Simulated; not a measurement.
All numbers below come from DFT PBE, scalar-relativistic, plane waves, PAW. Settings: cutoff 420 eV, Γ-centred meshes spaced at most about 0.3 Å⁻¹, and about 0.25 Å⁻¹ or finer for metals (2π included), Gaussian smearing. No spin polarisation.

Temperature and zero-point effects are left out.

Two forms of HRh were relaxed alike.

1. Space group Fm-3m (No. 225), cubic, a = 4.040 Å. H is surrounded by 6 Rh at 2.02 Å; around Rh lie 6 H at 2.02 Å.

2. Space group Cmcm (No. 63), orthorhombic, a = 2.778 Å, b = 8.969 Å, c = 2.739 Å. H has 4 Rh at 1.95 Å and 1 Rh at 2.14 Å; Rh has 4 H at 1.95 Å and 1 H at 2.14 Å.

Problem. Which would you expect to be lower, and how large is the difference?

Solution. Cell 1 is lower, by 61 meV/atom. Cell 1 has the rock salt type, space group Fm-3m (No. 225), 8.2 Å³/atom and no gap on its mesh; cell 2 has space group Cmcm (No. 63), 8.5 Å³/atom and no gap. Counting H atoms around Rh (those within 1.25 times the shortest such distance or 1.15 times the sum of covalent radii; a plus sign parts nearer from farther groups), cell 1 has Rh 6 and cell 2 has Rh 4+1. The denser one is the lower, and pressure would at first widen the difference. Even the lower one lies +0.06 eV/atom against the reference forms of the elements (uncorrected), a margin that errors in the energy of the gaseous reference can exceed. Origin: cell 1, reached from a Materials Project cell; cell 2, invented.

With hydrogen, zero-point motion can shift such differences by 10 meV/atom or more. Cells relaxed within their symmetry can be saddle points.
